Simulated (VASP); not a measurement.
# NbH2 (Fm-3m) in VASP: notebook

One crystal, NbH2, is run at these levels: PBE; tasks: single point.

All numbers are computed with VASP 6.6.1; they aren't measurements. Logs are shortened: lines on timing, memory, paths and dates and some standing lists are left out, and cuts for length are marked.

## Step 1: Starting point

Symmetry: Fm-3m, No. 225, cubic system. The conventional cell has a = 4.563 Å, b = 4.563 Å, c = 4.563 Å, α = 90.00°, β = 90.00°, γ = 90.00°. Nb (site symmetry m-3m) has 8 H at 1.98 Å as nearest neighbours. Around H (site symmetry -43m) lie 4 Nb at 1.98 Å.

## Step 2: Single point, PBE

Contents of INCAR:

```
SYSTEM = NbH2
PREC     = Accurate       ! precision mode
ENCUT    = 450            ! plane-wave cutoff, eV
EDIFF    = 1E-6           ! SCF threshold, eV
ISMEAR   = 1              ! smearing method
SIGMA    = 0.15           ! smearing width, eV
LREAL    = .FALSE.        ! projectors in reciprocal space
LASPH    = .TRUE.         ! aspherical terms in the spheres
NELM     = 100            ! most SCF steps
ALGO     = Normal         ! electronic algorithm
ISIF     = 2              ! what is computed and relaxed
LWAVE    = .FALSE.        ! write WAVECAR
LCHARG   = .FALSE.        ! write CHGCAR
GGA      = PE             ! functional
ADDGRID  = .FALSE.
```

Contents of KPOINTS:

```
Automatic mesh
0
G
  13 13 13
  0 0 0
```

Contents of POSCAR:

```
NbH2
1.0
    0.0000000000      2.2815000000      2.2815000000
    2.2815000000      0.0000000000      2.2815000000
    2.2815000000      2.2815000000      0.0000000000
Nb H
1 2
Direct
    0.0024570000     -0.0038000000      0.0209360000
    0.7672060000      0.7617910000      0.7088750000
    0.2412590000      0.2701910000      0.2390720000
```

Potentials or basis: VASP PAW PBE potentials, release 64 (Nb_sv, H).

Command:

```sh
cat potpaw_PBE.64/Nb_sv/POTCAR potpaw_PBE.64/H/POTCAR > POTCAR
mpirun -np 1 vasp_std > vasp.out
```

OUTCAR:

```text
SYSTEM = NbH2
   PREC = Accurate
   ENCUT = 450
   EDIFF = 1E-6
   ISMEAR = 1
   LREAL = .FALSE.
   LASPH = .TRUE.
   NELM = 100
   ISIF = 2
   GGA = PE

 Found   1099 irreducible k-points:

 Following reciprocal coordinates:
            Coordinates               Weight
  0.000000  0.000000  0.000000      1.000000
  0.076923  0.000000  0.000000      2.000000
  0.000000  0.076923  0.000000      2.000000
  0.000000  0.000000  0.076923      2.000000
  0.076923  0.076923  0.076923      2.000000
  0.153846  0.000000  0.000000      2.000000
   k-points           NKPTS =   1099   k-points in BZ     NKDIM =   1099   number of bands    NBANDS=     11
   number of dos      NEDOS =    301   number of ions     NIONS =      3
   total plane-waves  NPLWV =  13824
   dimension x,y,z NGX =    24 NGY =   24 NGZ =   24
   dimension x,y,z NGXF=    48 NGYF=   48 NGZF=   48
   ions per type =               1   2
   NGX,Y,Z   is equivalent  to a cutoff of  12.37, 12.37, 12.37 a.u.
   NGXF,Y,Z  is equivalent  to a cutoff of  24.73, 24.73, 24.73 a.u.
 SYSTEM =  NbH2
   PREC   = accura    normal or accurate (medium, high low for compatibility)
   ISTART =      0    job   : 0-new  1-cont  2-samecut
   ICHARG =      2    charge: 1-file 2-atom 10-const
   ISPIN  =      1    spin polarized calculation?
   LNONCOLLINEAR =      F non collinear calculations
   LSORBIT =      F    spin-orbit coupling
   LASPH  =      T    aspherical Exc in radial PAW
   ENCUT  =  450.0 eV  33.07 Ry    5.75 a.u.   5.58  5.58  5.58*2*pi/ulx,y,z
   NELM   =    100;   NELMIN=  2; NELMDL= -5     # of ELM steps
   EDIFF  = 0.1E-05   stopping-criterion for ELM
   LREAL  =      F    real-space projection
[... 7 lines left out ...]
   TEBEG  =    0.0;   TEEND  =   0.0 temperature during run
   PSTRESS=    0.0 pullay stress
   NELECT =      15.0000    total number of electrons
   NUPDOWN=      -1.0000    fix difference up-down
   EMIN   =  10.00;   EMAX   =-10.00  energy-range for DOS
   EFERMI =   0.00;   METHOD = LEGACY
   ISMEAR =     1;   SIGMA  =   0.15  broadening in eV -4-tet -1-fermi 0-gaus
   EFERMI_NEDOS =   21; number of points for ismear=-14 and -15
   IALGO  =     38    algorithm
   IMIX   =      4    mixing-type and parameters
     AMIX     =   0.40;   BMIX     =  1.00
     AMIX_MAG =   1.60;   BMIX_MAG =  1.00
  volume/ion in A,a.u.               =       7.92        53.43
  Fermi-wavevector in a.u.,A,eV,Ry     =   1.404564  2.654241 26.841563  1.972799
  Thomas-Fermi vector in A             =   2.527113
   LORBIT       =      0    0 simple, 1 ext, 2 COOP (PROOUT), +10 PAW based schemes
   GGA     = PE    functional components
   LHFCALC =     F    Hartree Fock is set to
   AEXX    =    0.0000 exact exchange contribution
   IVDW    =     0    specifies the selected vdW correction
   LEPSILON=     F    determine dielectric tensor
   LRPA    =     F    only Hartree local field effects (RPA)
 non-spin polarized calculation
 Methfessel and Paxton  Order N= 1 SIGMA  =   0.15
  energy-cutoff  :      450.00
  volume of cell :       23.75
 maximum number of plane-waves:       533
   NGX = 11   NGY = 11   NGZ = 11

 number of electron      15.0000000 magnetization

 Free energy of the ion-electron system (eV)
  ---------------------------------------------------
  ext. energy  EPLUGINS =         0.00000000
  ---------------------------------------------------
  free energy    TOTEN  =       -17.62109720 eV

  energy without entropy =      -17.62049712  energy(sigma->0) =      -17.62089717

 E-fermi :   9.9421     XC(G=0): -12.0143

 val. band max:        9.9375666115   @ k =  -0.2308   0.4615  -0.2308
 cond. band min:       9.9461116502   @ k =   0.3077  -0.4615  -0.4615
 fundamental gap:      0.0085450388
 Fermi energy:         9.9421068115

 k-point     1 :       0.0000    0.0000    0.0000
  band No.  band energies     occupation
      1     -45.4696      2.00000
      2     -21.2567      2.00000
      3     -21.2418      2.00000
      4     -21.2341      2.00000
      5      -0.7229      2.00000
      6       7.5554      2.00000
      7       8.6301      2.00000
      8       8.6545      2.00000
      9       9.8715      1.70705
     10      11.2046     -0.00000
     11      11.2109     -0.00000

 k-point     2 :       0.0769    0.0000    0.0000
  band No.  band energies     occupation
      1     -45.4649      2.00000
      2     -21.2788      2.00000
      3     -21.2580      2.00000
      4     -21.2462      2.00000
      5      -0.5674      2.00000
      6       6.9326      2.00000
      7       8.6163      2.00000
      8       8.7143      2.00000
      9      10.7937     -0.00000
     10      11.1384     -0.00000
     11      11.1465     -0.00000

 k-point     3 :       0.0000    0.0769    0.0000
  band No.  band energies     occupation
      1     -45.4648      2.00000
      2     -21.2872      2.00000
      3     -21.2571      2.00000
      4     -21.2396      2.00000
      5      -0.5604      2.00000
      6       6.8882      2.00000
      7       8.6300      2.00000
      8       8.7358      2.00000
      9      10.8173     -0.00000
     10      11.1380     -0.00000
     11      11.1435     -0.00000

 k-point     4 :       0.0000    0.0000    0.0769
  band No.  band energies     occupation
      1     -45.4648      2.00000
      2     -21.2983      2.00000
      3     -21.2469      2.00000
      4     -21.2391      2.00000
      5      -0.5555      2.00000
      6       6.8292      2.00000
      7       8.7149      2.00000
      8       8.7330      2.00000
      9      10.8082     -0.00000
     10      11.1350     -0.00000
     11      11.1404     -0.00000

 k-point     5 :       0.0769    0.0769    0.0769
  band No.  band energies     occupation
      1     -45.4648      2.00000
      2     -21.2827      2.00000
      3     -21.2590      2.00000
      4     -21.2416      2.00000
      5      -0.5645      2.00000
      6       6.9077      2.00000
      7       8.6390      2.00000
      8       8.7184      2.00000
      9      10.7976     -0.00000
     10      11.1395     -0.00000
     11      11.1444     -0.00000

 k-point     6 :       0.1538    0.0000    0.0000
  band No.  band energies     occupation
      1     -45.4516      2.00000
      2     -21.3877      2.00000
      3     -21.2736      2.00000
      4     -21.2598      2.00000
      5      -0.1340      2.00000
      6       5.9252      2.00000
      7       8.7783      2.00000
      8       8.8958      2.00000
      9      11.0148     -0.00000
     10      11.0402     -0.00000
     11      12.3605     -0.00000

 [... further k-points ...]

------------------------ aborting loop because EDIFF is reached ----------------------------------------

  FORCE on cell =-STRESS in cart. coord.  units (eV):
  Direction    XX          YY          ZZ          XY          YZ          ZX
  --------------------------------------------------------------------------------------
  -------------------------------------------------------------------------------------
  Total        0.0617000     -0.0046649      0.1026837      0.3546611     -0.5386502     -0.1717742
  in kB        4.1620207     -0.3146737      6.9266122     23.9239403    -36.3350698    -11.5871646
  external PRESSURE =       3.5913197 kB  Pullay stress =       0.0000000 kB

 VOLUME and BASIS-vectors are now :
 -----------------------------------------------------------------------------
  energy-cutoff  :      450.00
  volume of cell :       23.75
      direct lattice vectors                 reciprocal lattice vectors
     0.000000000  2.281500000  2.281500000    -0.219154065  0.219154065  0.219154065
     2.281500000  0.000000000  2.281500000     0.219154065 -0.219154065  0.219154065
     2.281500000  2.281500000  0.000000000     0.219154065  0.219154065 -0.219154065

 POSITION                                       TOTAL-FORCE (eV/Angst)
 -----------------------------------------------------------------------------------
      2.32060      0.05337      2.27844        -0.637919     -1.014809      0.619332
      3.35532      3.36768      3.48841         0.672469      0.626622     -0.552511
      1.16188      1.09588      1.16687        -0.034551      0.388187     -0.066821
 -----------------------------------------------------------------------------------
    total drift:                                0.000010     -0.000038      0.000026

  FREE ENERGIE OF THE ION-ELECTRON SYSTEM (eV)
  ---------------------------------------------------
  free  energy   TOTEN  =       -17.6210971957 eV

  energy  without entropy=      -17.6204971231  energy(sigma->0) =      -17.62089717
```

It took 2.4 min on 1 thread of Intel Xeon Platinum 8259CL at 2.50GHz (Skylake/Cascade Lake), shared host; peak memory 0.37 GiB.

The run converged, but some of its settings lie outside the range that counts as converged, so its numbers aren't taken as properties of the crystal.

Results:

- Free energy: -17.6211 eV
- Pressure: 0.4 GPa
- Largest force: 1.349 eV/Å
- Band gap on the k mesh: none (metal or under the smearing width)

## Step 3: Single point, PBE

INCAR, as its differences from that of step 2:

```diff
@@ -5,3 +5,3 @@
 ISMEAR   = 1              ! smearing method
-SIGMA    = 0.15           ! smearing width, eV
+SIGMA    = 0.4            ! smearing width, eV
 LREAL    = .FALSE.        ! projectors in reciprocal space
```

KPOINTS is that of step 2.

Contents of POSCAR:

```
NbH2
1.0
    0.0000000000      2.2815000000      2.2815000000
    2.2815000000      0.0000000000      2.2815000000
    2.2815000000      2.2815000000      0.0000000000
Nb H
1 2
Direct
    0.0000000000      0.0000000000      0.0000000000
    0.7500000000      0.7500000000      0.7500000000
    0.2500000000      0.2500000000      0.2500000000
```

Potentials or basis: VASP PAW PBE potentials, release 64 (Nb_sv, H).

Command:

```sh
cat potpaw_PBE.64/Nb_sv/POTCAR potpaw_PBE.64/H/POTCAR > POTCAR
mpirun -np 1 vasp_std > vasp.out
```

Run time: 14 s. Hardware: 1 thread of Intel Xeon Platinum 8259CL at 2.50GHz (Skylake/Cascade Lake), shared host; peak memory 0.15 GiB.

The run converged, but some of its settings lie outside the range that counts as converged, so its numbers aren't taken as properties of the crystal.

What came out:

* Free energy: -17.7191 eV
* Pressure: -1.2 GPa
* Band gap on the k mesh: none (metal or under the smearing width)

## Step 4: The reference run

An earlier run on the cell as given: functional PBE; potentials or basis VASP PAW PBE potentials, release 64 (Nb_sv, H); cutoff 520 eV; k mesh 10 × 10 × 10; occupations fermi-dirac, width 0.05 eV; no spin polarisation.

* Pressure: -0.9 GPa
* Band gap on the k mesh: none (metal or under the smearing width)
